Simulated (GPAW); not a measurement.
Crystal: MnS.

```xyz
2
Lattice="0.0000 2.6045 2.6045 2.6045 0.0000 2.6045 2.6045 2.6045 0.0000" Properties=species:S:1:pos:R:3 pbc="T T T"
Mn    0.0000    0.0000    0.0000
S     2.6045    2.6045    2.6045
```

| Item | Value |
| --- | --- |
| Program | GPAW 26.7.0 |
| Task | relaxation of cell and atoms |
| Functional | PBEsol |
| Dispersion | D3(BJ) |
| Potentials or basis | PAW data sets generated in the run's folder for this functional |
| Cutoff | 600 eV |
| Basis | pw |
| k mesh | 9 × 9 × 9 |
| Occupations | fermi-dirac, width 0.05 eV |
| Spin | collinear spin, ferromagnetic start |
| Starting moments | [4.0, 0.0] μB |

At the start: pressure -10.5 GPa; volume 17.67 Å³/atom.

Where does the relaxation end?

Over 5 steps the energy falls by 5.0 meV/atom and the volume is 14.47 Å³/atom (-18.1 %); space group Fm-3m (No. 225, to 0.05 Å); moment 3.92 μB per cell.

Step by step:
```csv
step,energy change (eV),largest force (eV/Å),pressure (GPa),volume (Å³)
1,0.0000,0.0000,-10.51,35.33
2,-0.0536,0.0000,-9.64,34.47
3,0.0048,0.0000,3.49,27.90
4,-0.0095,0.0000,-1.04,29.27
5,-0.0101,0.0000,0.18,28.93
```

Final structure:
```xyz
2
Lattice="0.0000 2.4367 2.4367 2.4367 0.0000 2.4367 2.4367 2.4367 0.0000" Properties=species:S:1:pos:R:3 pbc="T T T"
Mn    0.0000    0.0000    0.0000
S     2.4367    2.4367    2.4367
```

Caveat: each step starts from the last one's moments, so a moment once lost doesn't come back; the real-space grid changes only in steps as the cell moves; the volume moved by over 15 % at a fixed basis, so the end points are rough; the volume moved by -18 % from the deposited cell, more than functionals usually miss; a cell with one magnetic atom can't hold antiferromagnetic order, which such compounds often take; pairwise dispersion overbinds metals, which lowers pressure and volume.

The PBEsol+D3(BJ) cell relaxation behind this (2 atoms in its input) took 2.7 min of wall time on one thread of Arm Neoverse V1. The host was shared with other jobs, which can slow a run.
